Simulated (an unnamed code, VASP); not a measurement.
This is a calculation of SiC (Moissanite 3C) for the unnamed code.

Contents of input.yaml:

```yaml
crystal:
  lattice:
    - [0.0, 2.179, 2.179]
    - [2.179, 0.0, 2.179]
    - [2.179, 2.179, 0.0]
  atoms:
    - { symbol: Si, position: [0.0, 0.0, 0.0] }
    - { symbol: C, position: [0.75, 0.75, 0.75] }
kpoints:
  mp_grid: { grid: [10, 10, 10] }
scf:
  occupations: { method: gaussian, width: 0.022 }
hamiltonian:
  xc: pbe
  pseudopotentials: { kind: all_electron, lapw: { basis_error: 0.001 } }
output:
  forces: true
  stress: true
  eigenvalues: true
```

Potentials or basis: all-electron LAPW, scalar-relativistic.

Command:

```sh
$ dft run input.yaml --threads 1 --pin off --max-ram 3072MiB --backend cpu --events-out ev --progress --plain --runs-dir out
```

Set up the same calculation for VASP 6.6.1. Potentials or basis there: PBE PAW files C, Si, 520 eV.

As run (cutoffs and basis follow the program's own potentials, and thresholds, step limits or extra output files can differ):

The input INCAR:

```
PREC     = Accurate       # precision mode
ENCUT    = 520            # plane-wave cutoff, eV
EDIFF    = 1E-7           # SCF threshold, eV
ISMEAR   = 0              # smearing method
SIGMA    = 0.022          # smearing width, eV
LREAL    = F              # projectors in reciprocal space
LASPH    = T              # aspherical terms in the spheres
NELM     = 80             # most SCF steps
ALGO     = Normal         # electronic algorithm
ISIF     = 2              # what is computed and relaxed
LWAVE    = F              # write WAVECAR
LCHARG   = F              # write CHGCAR
GGA      = PE             # functional
NBANDS   = 11             # bands
```

Contents of KPOINTS:

```
regular mesh
0
Gamma
  10 10 10
```

Contents of POSCAR:

```
SiC
1.0
    0.0000000000      2.1790000000      2.1790000000
    2.1790000000      0.0000000000      2.1790000000
    2.1790000000      2.1790000000      0.0000000000
Si C
1 1
Direct
    0.0000000000      0.0000000000      0.0000000000
    0.7500000000      0.7500000000      0.7500000000
```

Potentials or basis: VASP PAW PBE potentials, release 64 (Si, C).

The run is started by

```bash
$ cat potpaw_PBE.64/Si/POTCAR potpaw_PBE.64/C/POTCAR > POTCAR
$ mpirun -np 1 vasp_std > vasp.out
```

Both were run:

|  | unnamed code | VASP |
| --- | --- | --- |
| Pressure | 3.3 GPa | 3.2 GPa |

Where the unnamed code's input types no cutoff or centring, it takes its own default and a Γ-centred mesh.

Pressure is positive in compression.

How long it took:

|  | unnamed code | VASP |
| --- | --- | --- |
| wall time | 7.8 s | not given |
| run on | 1 thread | 1 core |
| processor | Arm Neoverse V1 | Intel Xeon Platinum 8259CL (Skylake/Cascade Lake) |
| launch command | `dft run input.yaml --threads 1 --pin off --max-ram 3072MiB --backend cpu --events-out ev --progress --plain --runs-dir out` | `mpirun -np 1 vasp_std > vasp.out` |

Each time is that of a single run on a host shared with other jobs, which can slow it. A run may also have computed things that aren't shown. The unnamed code was a development build. These times show the scale of the cost.
